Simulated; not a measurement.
A (111) slab of NbAs2 (C2/m (No. 12)), 15 planes, outer planes NbAs (top) and NbAs (bottom), with 30 atoms (Nb10As20) in a surface cell of A = 41.189 Å², as cut from the bulk:

```
CELL_PARAMETERS angstrom
5.01619 0.00000 0.00000
2.47347 8.21115 0.00000
0.00000 0.00000 26.62080
ATOMIC_POSITIONS crystal
As 0.56903 0.78903 0.28173
Nb 0.98008 0.50850 0.28401
As 0.14966 0.17676 0.29763
As 0.53713 0.38520 0.30003
Nb 0.70671 0.05346 0.31366
As 0.11775 0.77293 0.31593
As 0.90625 0.57396 0.38232
Nb 0.31730 0.29343 0.38459
As 0.48687 0.96169 0.39822
As 0.87434 0.17013 0.40062
Nb 0.04392 0.83839 0.41424
As 0.45497 0.55786 0.41652
As 0.24346 0.35888 0.48290
Nb 0.65451 0.07835 0.48518
As 0.82408 0.74661 0.49880
As 0.21156 0.95505 0.50120
Nb 0.38113 0.62331 0.51482
As 0.79218 0.34278 0.51710
As 0.58067 0.14381 0.58348
Nb 0.99172 0.86328 0.58576
As 0.16129 0.53154 0.59938
As 0.54877 0.73998 0.60178
Nb 0.71834 0.40824 0.61541
As 0.12939 0.12771 0.61768
As 0.91788 0.92873 0.68407
Nb 0.32893 0.64820 0.68634
As 0.49851 0.31646 0.69997
As 0.88598 0.52490 0.70237
Nb 0.05556 0.19316 0.71599
As 0.46660 0.91263 0.71827
```

Theory: DFT PBE, scalar-relativistic, plane waves, PAW. Settings: cutoff 420 eV, Γ-centred mesh 7×5×1 on the computed 30-atom cell, Gaussian smearing of 0.10 eV; no spin polarisation. The cell repeats along c with a dipole correction in the vacuum.

Against the same 30 atoms in the bulk, the slab as cut lies 7.015 eV higher and the relaxed slab 6.367 eV higher.

(1) Work out the surface energy before and after relaxation.

(2) What is the ideal work of this cut, per area?

Results:

(1) The slab has two faces, so γ = (E_slab − N·E_bulk)/(2A), the mean of both. As cut: 7.015/(2 × 41.189) = 0.0852 eV/Å², and 1 eV/Å² = 16.02 J/m², so γ = 1.36 J/m². Relaxed: 6.367/(2 × 41.189) = 0.0773 eV/Å² = 1.24 J/m². Relaxation recovers 9 % of the cost of cutting.

(2) Griffith's ideal work is 2γ: 2.73 J/m² if the new faces stay rigid, 2.48 J/m² if they relax. Other cuts parallel to this plane can cost less. One thickness was run, 15 planes, so γ can still shift with it.

The cost of this cut comes from the bonds it severs. In the listed coordinates the short As–As dimers stay whole within the blocks, while the close Nb–Nb pairs and several Nb–As bonds run between blocks and are broken. The outermost Nb atoms thus lose their metal partner and part of their As shell, leaving d states that had taken part in metal–metal and Nb–As bonding unsaturated. Relaxation recovers only 9 % of the cost, which suggests that the remaining bonds hold the surface atoms near their bulk sites and that shifts in position do little to replace the lost neighbours.

The slab as cut is stoichiometric and its two faces are related by inversion, so 1.36 J/m² applies to each face and not merely to their mean, with no dependence on the As chemical potential. The relaxed value can be read the same way if relaxation kept the inversion. The work of separation is not a measured toughness, which also includes plastic dissipation at the crack tip.

Wall times, where recorded: PBE cell relaxation (6 atoms), 90 s on 2 threads of Intel Xeon 6975P-C (Granite Rapids); PBE single point (2 runs, 6 to 30 atoms), 15 s to 4.7 min each on 4 threads of Arm Neoverse V2; PBE relaxation (30 atoms), 29 min on 4 threads of Arm Neoverse V2. Launch command of the longest: `dft run input.yaml --threads 4 --pin off --max-ram 10240MiB --backend cpu --events-out ev --progress --plain --runs-dir out`. Each time covers all that its run computed. The hosts were shared, so the times are rough. The program was a development build.
